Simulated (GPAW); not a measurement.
The system is FePbO3.

```xyz
5
Lattice="3.9475 0.0000 0.0000 0.0000 3.9475 0.0000 0.0000 0.0000 3.9475" Properties=species:S:1:pos:R:3 pbc="T T T"
Pb    0.0000    0.0000    0.0000
Fe    1.9738    1.9738    1.9738
O     0.0000    1.9738    1.9738
O     1.9738    0.0000    1.9738
O     1.9738    1.9738    0.0000
```

Measurements of this composition are mostly on another form, of space group No. 63.

Program: GPAW 26.7.0. Alike in all runs: spin collinear, ferromagnetic start; cell as given; k mesh 6 × 6 × 6; smearing fermi-dirac 0.05 eV. Hardware: 1 thread of Arm Neoverse V1 (shared host).

Order these runs on this cell by their wall time, lowest first.
A. task single point; level LDA; potentials or basis the program's PAW data sets (release 1.2.1) made for this functional, pw; cutoff (eV) 600; maxiter 120; convergence default
B. task band structure; level r2SCAN; potentials or basis GPAW PAW data sets (gpaw-data 1.2.1), pw; cutoff (eV) 800; maxiter 150; band path GXMGRX,MR; band points 60
C. task band structure; level PBEsol+U; potentials or basis PAW data sets generated in the run's folder for this functional, pw; U Fe d U = 1 eV; cutoff (eV) 800; maxiter 150; band path GXMGRX,MR; band points 100

A (81 s), C (450 s), B (950 s).

Caveats: a cell with one magnetic atom can't hold antiferromagnetic order, which such compounds often take.

Not every run made on this cell is shown here.
